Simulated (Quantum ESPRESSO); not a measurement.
# HfPbO3 (Pm-3m) in Quantum ESPRESSO: a series of runs, part 2 of 2

Quantum ESPRESSO 7.5. The steps go on from the part before.

### 5 Single point, PBEsol+U

pw.in reads:

```
&CONTROL
  calculation = 'scf'
  prefix = 'pwscf'
  outdir = './tmp'
  pseudo_dir = './pseudo'
  tprnfor = .true.
  tstress = .true.
  disk_io = 'nowf'
/
&SYSTEM
  ibrav = 0
  nat = 5
  ntyp = 3
  ecutwfc = 45
  ecutrho = 360
  nbnd = 34
  occupations = 'smearing'
  smearing = 'fd'
  degauss = 0.00367493
/
&ELECTRONS
  conv_thr = 1d-09
  electron_maxstep = 120
  mixing_beta = 0.3
/
ATOMIC_SPECIES
Pb   207.2000 pb_pbesol_v1.uspp.F.UPF
Hf   178.4900 hf_pbesol_v1.uspp.F.UPF
O     15.9990 o_pbesol_v1.2.uspp.F.UPF
CELL_PARAMETERS bohr
   7.8527210061    0.0000000000    0.0000000000
   0.0000000000    7.8527210061    0.0000000000
   0.0000000000    0.0000000000    7.8527210061
ATOMIC_POSITIONS bohr
Pb     0.0000000000    0.0000000000    0.0000000000
Hf     3.9263605030    3.9263605030    3.9263605030
O      3.9263605030    3.9263605030    0.0000000000
O      3.9263605030    0.0000000000    3.9263605030
O      0.0000000000    3.9263605030    3.9263605030
K_POINTS automatic
7 7 7 0 0 0
HUBBARD {ortho-atomic}
U Hf-5d 3.0
```

Potentials or basis: GBRV 1.5 PBEsol.

Run with:

```sh
$ OMP_NUM_THREADS=1 mpirun -n 2 pw.x -nk 2 -in pw.in > pw.out
```

pw.out:

```text
This program is part of the open-source Quantum ESPRESSO suite
     for quantum simulation of materials; please cite
[... 6 lines left out ...]
     using ibrav=0 with symmetry is DISCOURAGED, use correct ibrav instead

     K-points division:     npool     =       2
     Subspace diagonalization in iterative solution of the eigenvalue problem:
     a serial algorithm will be used

     G-vector sticks info
     --------------------
     sticks:   dense  smooth     PW     G-vecs:    dense   smooth      PW
     Sum        1765     885    261                55803    19837    3191

     Using Slab Decomposition

     bravais-lattice index     =            0
     lattice parameter (alat)  =       7.8527  a.u.
     unit-cell volume          =     484.2398 (a.u.)^3
     number of atoms/cell      =            5
     number of atomic types    =            3
     number of electrons       =        44.00
     number of Kohn-Sham states=           34
     kinetic-energy cutoff     =      45.0000  Ry
     charge density cutoff     =     360.0000  Ry
     scf convergence threshold =      1.0E-09
     mixing beta               =       0.3000
     number of iterations used =            8  plain     mixing
     Exchange-correlation= SLA  PW   PSX  PSC
                           (   1   4  10   8   0   0   0)
     Hubbard projectors: ortho-atomic
     Hubbard parameters of DFT+U (Dudarev formulation) in eV:
     U(Hf-5d) =  3.0000

     Internal variables: lda_plus_u =T, lda_plus_u_kind = 0

     Internal variables: orbital_resolved =F, hub_pot_fix =F, apply_U = F

     celldm(1)=   7.852721  celldm(2)=   0.000000  celldm(3)=   0.000000
     celldm(4)=   0.000000  celldm(5)=   0.000000  celldm(6)=   0.000000

     crystal axes: (cart. coord. in units of alat)
               a(1) = (   1.000000   0.000000   0.000000 )
               a(2) = (   0.000000   1.000000   0.000000 )
               a(3) = (   0.000000   0.000000   1.000000 )

     reciprocal axes: (cart. coord. in units 2 pi/alat)
               b(1) = (  1.000000  0.000000  0.000000 )
               b(2) = (  0.000000  1.000000  0.000000 )
               b(3) = (  0.000000  0.000000  1.000000 )

     PseudoPot. # 1 for Pb read from file:
     pb_pbesol_v1.uspp.F.UPF
     Pseudo is Ultrasoft + core correction, Zval = 14.0
     Generated by new atomic code, or converted to UPF format
     Using radial grid of  899 points,  6 beta functions with:
                l(1) =   0
                l(2) =   0
                l(3) =   1
                l(4) =   1
                l(5) =   2
                l(6) =   2
     Q(r) pseudized with  6 coefficients,  rinner =    1.000   1.000   1.000
                                                       1.000   1.000

     PseudoPot. # 2 for Hf read from file:
     hf_pbesol_v1.uspp.F.UPF
     Pseudo is Ultrasoft + core correction, Zval = 12.0
     Generated by new atomic code, or converted to UPF format
     Using radial grid of  921 points,  8 beta functions with:
                l(1) =   0
                l(2) =   0
                l(3) =   0
                l(4) =   1
                l(5) =   1
                l(6) =   2
                l(7) =   2
                l(8) =   3
     Q(r) pseudized with  6 coefficients,  rinner =    1.200   1.200   1.200
                                                       1.200   1.200   1.200
                                                       1.200

     PseudoPot. # 3 for O  read from file:
     o_pbesol_v1.2.uspp.F.UPF
     Pseudo is Ultrasoft + core correction, Zval =  6.0
     Generated by new atomic code, or converted to UPF format
     Using radial grid of  737 points,  5 beta functions with:
                l(1) =   0
                l(2) =   0
                l(3) =   1
                l(4) =   1
                l(5) =   2
     Q(r) pseudized with  8 coefficients,  rinner =    0.900   0.900   0.900
                                                       0.900   0.900

     atomic species   valence    mass     pseudopotential
     Pb               14.00   207.20000     Pb( 1.00)
     Hf               12.00   178.49000     Hf( 1.00)
     O                 6.00    15.99900     O ( 1.00)

     48 Sym. Ops., with inversion, found

   Cartesian axes

     site n.     atom                  positions (alat units)
         1        Pb     tau(   1) = (   0.0000000   0.0000000   0.0000000  )
         2        Hf     tau(   2) = (   0.5000000   0.5000000   0.5000000  )
         3        O      tau(   3) = (   0.5000000   0.5000000   0.0000000  )
         4        O      tau(   4) = (   0.5000000   0.0000000   0.5000000  )
         5        O      tau(   5) = (   0.0000000   0.5000000   0.5000000  )

     number of k points=    20  Fermi-Dirac smearing, width (Ry)=  0.0037
                       cart. coord. in units 2pi/alat
        k(    1) = (   0.0000000   0.0000000   0.0000000), wk =   0.0058309
        k(    2) = (   0.0000000   0.0000000   0.1428571), wk =   0.0349854
        k(    3) = (   0.0000000   0.0000000   0.2857143), wk =   0.0349854
        k(    4) = (   0.0000000   0.0000000   0.4285714), wk =   0.0349854
        k(    5) = (   0.0000000   0.1428571   0.1428571), wk =   0.0699708
        k(    6) = (   0.0000000   0.1428571   0.2857143), wk =   0.1399417
[... 12 lines left out ...]
        k(   19) = (   0.2857143   0.4285714   0.4285714), wk =   0.1399417
        k(   20) = (   0.4285714   0.4285714   0.4285714), wk =   0.0466472

     Dense  grid:    55803 G-vectors     FFT dimensions: (  48,  48,  48)

     Smooth grid:    19837 G-vectors     FFT dimensions: (  36,  36,  36)

     Check: negative core charge=   -0.000004

     Initial potential from superposition of free atoms

     starting charge      41.9979, renormalised to      44.0000

     negative rho (up, down):  1.331E-01 0.000E+00

     STARTING HUBBARD OCCUPATIONS:

     =================== HUBBARD OCCUPATIONS ===================
     ------------------------ ATOM    2 ------------------------
     Tr[ns(  2)] =   2.00000
     eigenvalues:
       0.200  0.200  0.200  0.200  0.200
     eigenvectors (columns):
       1.000  0.000  0.000  0.000  0.000
       0.000  1.000  0.000  0.000  0.000
       0.000  0.000  1.000  0.000  0.000
       0.000  0.000  0.000  1.000  0.000
       0.000  0.000  0.000  0.000  1.000
     occupation matrix ns (before diag.):
       0.200  0.000  0.000  0.000  0.000
       0.000  0.200  0.000  0.000  0.000
       0.000  0.000  0.200  0.000  0.000
       0.000  0.000  0.000  0.200  0.000
       0.000  0.000  0.000  0.000  0.200

     Number of occupied Hubbard levels =    2.0000

     Atomic wfc used for Hubbard projectors are orthogonalized

     Starting wfcs are   34 randomized atomic wfcs

     Self-consistent Calculation

     iteration #  1     ecut=    45.00 Ry     beta= 0.30
     Davidson diagonalization with overlap
     ethr =  1.00E-02,  avg # of iterations =  4.7

     =================== HUBBARD OCCUPATIONS ===================
     ------------------------ ATOM    2 ------------------------
     Tr[ns(  2)] =   1.26257
     eigenvalues:
       0.085  0.085  0.085  0.188  0.188
     eigenvectors (columns):
      -0.000 -0.000 -0.000  0.361 -0.933
      -0.267  0.660 -0.702 -0.000  0.000
      -0.355  0.610  0.708 -0.000 -0.000
       0.000  0.000  0.000 -0.933 -0.361
       0.896  0.438  0.071  0.000 -0.000
     occupation matrix ns (before diag.):
       0.188 -0.000  0.000  0.000  0.000
      -0.000  0.085 -0.000  0.000  0.000
       0.000 -0.000  0.085  0.000  0.000
       0.000  0.000  0.000  0.188 -0.000
       0.000  0.000  0.000 -0.000  0.085
[... 89 lines left out ...]
     iteration # 11     ecut=    45.00 Ry     beta= 0.30
     Davidson diagonalization with overlap
     ethr =  7.12E-11,  avg # of iterations =  2.4

     negative rho (up, down):  1.349E-01 0.000E+00

     End of self-consistent calculation

     =================== HUBBARD OCCUPATIONS ===================
     ------------------------ ATOM    2 ------------------------
     Tr[ns(  2)] =   1.88163
     eigenvalues:
       0.139  0.139  0.139  0.262  0.262
     eigenvectors (columns):
      -0.000 -0.000 -0.000  0.330 -0.944
      -0.295  0.745 -0.599 -0.000  0.000
      -0.360  0.494  0.791 -0.000 -0.000
       0.000  0.000  0.000 -0.944 -0.330
       0.885  0.449  0.123  0.000 -0.000
     occupation matrix ns (before diag.):
       0.262 -0.000  0.000  0.000  0.000
      -0.000  0.139 -0.000  0.000  0.000
       0.000 -0.000  0.139  0.000  0.000
       0.000  0.000  0.000  0.262 -0.000
       0.000  0.000  0.000 -0.000  0.139
[... 157 lines left out ...]
   -50.7370 -19.5943 -19.5941 -19.5941  -6.3042  -6.2809  -6.2809  -5.9282
    -5.9282  -5.3648  -5.3335  -5.3335   3.3813   5.2663   5.3985   5.3985
     5.8787   6.0596   6.0596   9.6139   9.6139   9.6408  14.8424  15.2768
    15.2768  17.8599  17.9232  17.9232  18.8727  20.3432  20.3432  20.7142
    23.2042  23.2042

     the Fermi energy is    10.8235 ev

!    total energy              =    -419.44005556 Ry
     estimated scf accuracy    <          1.4E-10 Ry
     smearing contrib. (-TS)   =      -0.00000000 Ry
     internal energy E=F+TS    =    -419.44005556 Ry

     The total energy is F=E-TS. E is the sum of the following terms:
     one-electron contribution =     -67.09229956 Ry
     hartree contribution      =      62.35831084 Ry
     xc contribution           =    -160.00114957 Ry
     ewald contribution        =    -254.86936485 Ry
     Hubbard energy            =       0.16444758 Ry

     convergence has been achieved in  11 iterations

     negative rho (up, down):  1.349E-01 0.000E+00

     Forces acting on atoms (cartesian axes, Ry/au):

     atom    1 type  1   force =     0.00000000    0.00000000    0.00000000
     atom    2 type  2   force =     0.00000000    0.00000000    0.00000000
     atom    3 type  3   force =     0.00000000    0.00000000    0.00000000
     atom    4 type  3   force =     0.00000000    0.00000000    0.00000000
     atom    5 type  3   force =     0.00000000    0.00000000    0.00000000

     Total force =     0.000000     Total SCF correction =     0.000000

     Computing stress (Cartesian axis) and pressure

     negative rho (up, down):  1.349E-01 0.000E+00
          total   stress  (Ry/bohr**3)                   (kbar)     P=      -32.83
  -0.00022316   0.00000000   0.00000000          -32.83        0.00        0.00
   0.00000000  -0.00022316   0.00000000            0.00      -32.83        0.00
   0.00000000   0.00000000  -0.00022316            0.00        0.00      -32.83

=------------------------------------------------------------------------------=
   JOB DONE.
=------------------------------------------------------------------------------=
```

Hardware: 2 MPI ranks of AMD EPYC 7R43 (Zen 3), shared host.

Results:

| Property | Result |
| --- | --- |
| Free energy | -5706.7727 eV |
| Pressure | -3.3 GPa |
| Band gap on the k mesh | 2.57 eV, indirect (least direct gap 2.73 eV) |

Eigenvalues of the final occupation matrices:
```
   site  spin  trace               eigenvalues
Hf 2 5d  each   0.94  0.14 0.14 0.14 0.26 0.26
```

Caveat: spin-orbit coupling is left out, which as a rule narrows the gap of such compounds by several tenths of an eV; an odd mesh through Γ misses points on the zone boundary, where band edges often lie.

### 6 Single point, PBEsol+U

Edit pw.in of step 5 so:

```diff
@@ -42,2 +42,2 @@
 HUBBARD {ortho-atomic}
-U Hf-5d 3.0
+U Hf-5d 4.0
```

Potentials or basis: GBRV 1.5 PBEsol.

Run with:

```sh
$ OMP_NUM_THREADS=1 mpirun -n 2 pw.x -nk 2 -in pw.in > pw.out
```

Hardware: 2 MPI ranks of AMD EPYC 7R43 (Zen 3), shared host.

It converged, with:

- Free energy: -5706.0352 eV
- Pressure: -2.5 GPa
- Band gap on the k mesh: 2.56 eV, indirect (least direct gap 2.72 eV)

Levels at points of the mesh, in eV from the valence-band top:
```csv
k point,band 20,band 21,band 22,band 23,band 24,band 25
"(0.00, 0.00, 0.00)",-0.49,-0.49,-0.49,5.17,5.17,5.17
```

Eigenvalues of the final occupation matrices:
| site | spin | trace | eigenvalues |
| --- | --- | --- | --- |
| Hf 2 5d | each | 0.92 | 0.13 0.13 0.13 0.26 0.26 |

Caveat: spin-orbit coupling is left out, which as a rule narrows the gap of such compounds by several tenths of an eV; an odd mesh through Γ misses points on the zone boundary, where band edges often lie.

### 7 Overview

```tsv
level	U	mixing beta	gap on the mesh (eV)	pressure (GPa)
PBEsol	-	0.5	2.62	-5.3
PBEsol+U	Hf d U = 1 eV	0.3	2.60	-4.7
PBEsol+U	Hf d U = 2 eV	0.3	2.59	-4.0
PBEsol+U	Hf d U = 3 eV	0.3	2.57	-3.3
PBEsol+U	Hf d U = 4 eV	0.3	2.56	-2.5
```

Alike in all rows: task single point; potentials or basis GBRV 1.5 PBEsol; no spin polarisation; cell as given; k mesh 7 × 7 × 7; cutoff (eV) 612; smearing fermi-dirac 0.05 eV.

On the cell as given the gap runs from 2.56 eV (PBEsol+U) to 2.62 eV (PBEsol). The pressure there spans -5.3 GPa (PBEsol) to -2.5 GPa (PBEsol+U); a positive pressure means that this level wants a larger cell, a negative one a smaller.

Caveats: spin-orbit coupling is left out, which as a rule narrows the gap of such compounds by several tenths of an eV; an odd mesh through Γ misses points on the zone boundary, where band edges often lie.

Absolute energies hang on the potentials; compare differences alone.
